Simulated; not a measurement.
Crystal: EuSi2Pd2.

```
CELL_PARAMETERS angstrom
-2.11839 2.11839 4.97638
2.11839 -2.11839 4.97638
2.11839 2.11839 -4.97638
ATOMIC_POSITIONS crystal
Eu 0.00000 0.00000 0.00000
Pd 0.75000 0.25000 0.50000
Pd 0.25000 0.75000 0.50000
Si 0.37845 0.37845 0.00000
Si 0.62155 0.62155 0.00000
```

The cell is a database's computed one.

Base run:

| Quantity | Value |
| --- | --- |
| Program | unnamed code |
| Functional | PBEsol |
| Potentials or basis | built-in PAW |
| Cutoff | 420 eV (not typed: the program's choice for these potentials) |
| k mesh | 9 × 9 × 9 |
| Occupations | fermi-dirac, width 0.05 eV |
| Spin | collinear spin, ferromagnetic start |
| Starting moments | [7.0, 0.0, 0.0, 0.0, 0.0] μB |

Its results: band gap on the k mesh none (metal or under the smearing width); pressure -3.8 GPa; net moment 6.81 μB per cell; site moments Eu +6.62; Pd +0.01; Si -0.01 μB; largest force 0.066 eV/Å.

Question: The run is repeated on the same cell with these changes: functional from PBEsol to LDA. What comes out?

Answer: Band gap on the k mesh none (metal or under the smearing width); pressure -7.0 GPa; net moment 6.81 μB per cell; site moments Eu +6.62; Pd +0.01; Si -0.00 μB; largest force 0.202 eV/Å.

LDA binds more tightly than PBEsol, so the same cell stands under less pressure.

Caveats: spin-orbit coupling is left out, which moves the levels of the heavy elements; without U or exact exchange the f levels are misplaced, which can close gaps and shift moments and volumes; the PAW data sets come from PBE, with cores solved anew for the run's functional, which leaves a small shift of forces and pressure; the density of states is complete only up to the lowest level of the last band computed.

Run times: of two timed runs behind this (inputs of 5 atoms), the shorter took 45 s of wall time and the longer 49 s, on 2 threads of Intel Xeon Platinum 8488C (Sapphire Rapids). Launch command: `dft run input.yaml --threads 2 --pin off --max-ram 5632MiB --backend cpu --events-out ev --progress --plain --runs-dir out`. The hosts were shared, and the program was a development build.
